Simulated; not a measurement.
# One run on TiAu (Pmma): total moment held at 0.45 μB

Method: DFT, PBE, all-electron LAPW, scalar-relativistic.

Command: `dft run input.yaml --threads 2 --pin off --max-ram 6144MiB --backend cpu --events-out ev --progress --plain --runs-dir out`

```yaml
crystal:
  lattice:
    - [4.61507137, 0.0, 0.0]
    - [0.0, 2.9551944, 0.0]
    - [0.0, 0.0, 4.947513]
  atoms:
    - { symbol: Ti, position: [0.25, 0.0, 0.82019051], spin: 0.225 }
    - { symbol: Ti, position: [0.75, 0.0, 0.17980949], spin: 0.225 }
    - { symbol: Au, position: [0.25, 0.5, 0.32411048] }
    - { symbol: Au, position: [0.75, 0.5, 0.67588952] }
magnetization:
  spin_polarized: true
  initial_magnetization: 0.45
  spin_locking: { lock_magnetization: hard }
kpoints:
  mp_grid: { grid: [6, 10, 6] }
scf:
  occupations: { method: fermi_dirac, width: 0.03 }
  lower_state_search: "off"
hamiltonian:
  xc: pbe
  pseudopotentials: { kind: all_electron, lapw: { basis_error: 0.001 } }
output:
  forces: true
  stress: true
  eigenvalues: false
```

Output:

```
settings of this run that can trade accuracy for cost: output.eigenvalues: false. Do not mix this run's numbers with those of runs without the same settings; the input reference describes each key
LAPW: plane waves up to 8.049 Å⁻¹, error target 1.0e-3 eV per atom; small_component_spin mean_spin; Ti in spheres of 1.386 Å, 12 of its electrons in bands, Dirac shells []; Au in spheres of 1.445 Å, 43 of its electrons in bands, Dirac shells [] (how accurate: hamiltonian.pseudopotentials.lapw.basis_error, Limitations)
Engine: dft
Pseudopotentials: kind: all_electron
Pseudopotential: Ti, LAPW, valence charge 12, lapw/all_electron/scalar/gaussian/Ti, Koelling and Harmon's equation, gaussian nucleus
Pseudopotential: Au, LAPW, valence charge 43, lapw/all_electron/scalar/gaussian/Au, Koelling and Harmon's equation, gaussian nucleus
Functional definition: PBE
  parameter kappa = 0.804
  parameter beta = 0.06672455060314922
  exchange = pbe_x(kappa = kappa, mu = beta*pi^2/3)
  correlation = pbe_c(beta = beta)
Crystal: 4 atoms, lattice volume = 67.476 Å³
Basis set: ecut = 246.82715505137358 eV, 597 PW (Γ), exchange–correlation at level 2
Bands: 67, of which v1, the nominal top of the filled ones, is band 55 counted from 1 (54 counted from 0)
Symmetry: 8 space group operations
Space group: Pmma (ITA 51), of the structure as read, at distance tolerance 4.1e-5 Å
Magnetic group: BNS 51.289 (UNI 387), of the structure as read, at distance tolerance 4.1e-5 Å
k-points: 96 of 360
Non-local potential: Ti, projectors of the file, none
Non-local potential: Au, projectors of the file, none
Initial density: superposition of atomic densities (chi_scale 0.1, normalization cell, long waves kept (reshape's long-wave potential 0.01 eV rms))
Starting moments: Σ|m| = 0.45 μB on 2 of 4 sites
Initial wavefunctions: plane waves of lowest kinetic energy (no species holds an atomic orbital)
Functional: x = pbe(κ = 0.804, μ = 0.2195149727645171), c = pbe(β = 0.06672455060314922)
iter 1 solved again at ethr=8.45e-3 eV; its pass at ethr=1.00e-1 eV (dr2=9.29e0 eV) is discarded
SCF iter   1: F=—  HF=-1080921.734927 eV  |F-HF|=—  |Δ(HF+E_count)|=         —  Δρ=3.66e-2 (↑3.62e-2 ↓3.66e-2)  dr2=9.29e0  dr2_m=6.93e-4  M=0.450 μB ∫|m|=0.454 μB  β_m=0.30  ethr=8.45e-3  ⟨swp⟩=2.0  Hψ=80438  notcnv=0
preconditioner: auto → Kerker (q_TF=auto, 2.960 Å⁻¹)  [metal: Δε(μ)=0.001 eV  Ē_g=6.727 eV  σ=0.030 eV  W_gap=0.01  n_scr=34 (ndim 8)  ℏωp=24.8 eV  f_vac=0.000  D(μ)=4.85/eV (n_scr^D=54)]
[...]
the basis was enlarged: its passes take 2.1 MiB over the memory plan, 2 of 2 planned eigensolver slots
[...]
iter 12 did not close the SCF: its close was put off for a magnetic moment that had not settled (scf_convergence_deferred on its scf_iter line)
[...]
Absolute magnetization: 0.6357 μB (∫|ρ↑−ρ↓|)
Spin contamination: 0.1171 ħ² per cell (⟨S²⟩ above its minimum at these occupations)
Per-site moments (μB) at R_I (Å): [(0.21460399674525021, 1.386407448898987), (0.21460399674525021, 1.386407448898987), (-0.01015452140130435, 1.4451489589782778), (-0.01015452140130435, 1.4451489589782778)]
Free energy (F): -1080917.983533 eV
Harris-Foulkes:  -1080917.983533 eV  (|F-HF|=0.00e0)
Internal energy: -1080917.972563 eV  (E = F + TS)
E sigma→0 (E₀):  -1080917.978048 eV
Entropy (-TS):   -0.010970 eV (-2.743 meV/atom)
Fermi energy:    20.185011 (↑ 20.119808, ↓ 20.250214) eV
--- Per-component energies (eV) ---
  E_band       = -8343.740449
  E_kinetic    = 1225961.821531
  E_xc         = -22125.435625
  E_electrostatic = -2284754.358469  (all electrons and nuclei)
  E_smearing   = -0.010970  (= −TS)
  E_closure    = 0.000000  (closes the sum)
  E_atoms      = -1080896.568661  (free atoms, spherical and without spin; not in F)
  Σ components = -1080917.983533   (vs F -1080917.983533, Δ=0.00e0)
  Basis errors (estimates in eV, not in F): energy 2.0e-4 per atom: plane waves 1.4e-4 (7.4e-5 summed), levels above the bands 1.7e-105, relativity 3.5e-8, radial functions 5.5e-5, core shells 8.6e-8; eigenvalues (radial functions only) 8.0e-7; not estimated: angular momenta, meshes, grids; target (lapw.basis_error) 1.0e-3; muffin-tin radii Ti 1.386 Å, Au 1.445 Å
--- Forces (eV/Å), atoms counted from 1 ---
  atom   1  Ti     0.00000000     0.00000000    -0.26199104
  atom   2  Ti     0.00000000     0.00000000     0.26199104
  atom   3  Au     0.00000000     0.00000000    -0.17971766
  atom   4  Au     0.00000000     0.00000000     0.17971766
  max |Σ_I F_I| component: 0.00e0 eV/Å
--- Stress (GPa, compression-positive) ---
        1.452483       0.000000       0.000000
        0.000000      -0.539850       0.000000
        0.000000       0.000000       1.359568
  P = ⅓ Tr σ = 0.7574 GPa (7.574 kbar)
settings of this run that can trade accuracy for cost: output.eigenvalues: false. Do not mix this run's numbers with those of runs without the same settings; the input reference describes each key
```

Site moments (μB): Ti1 0.21, Ti2 0.21, Au3 -0.01, Au4 -0.01. Cell moment 0.45 μB.

The magnetic group in the log treats spin as a scalar label, without spin–orbit coupling.

The runs typed with the search for lower states off end where their start leads. Spin–orbit coupling is left out although heavy atoms are present. These are results for the start and cell typed. The real compound can order otherwise, in a larger cell, or not at all, since semilocal functionals without spin fluctuations often overstate magnetism; near a collapse of the moment, mesh and smearing move it by tens of per cent.

It took 2.5 min on 2 threads of Arm Neoverse V1, on a shared host, peak memory 1.6 GiB.
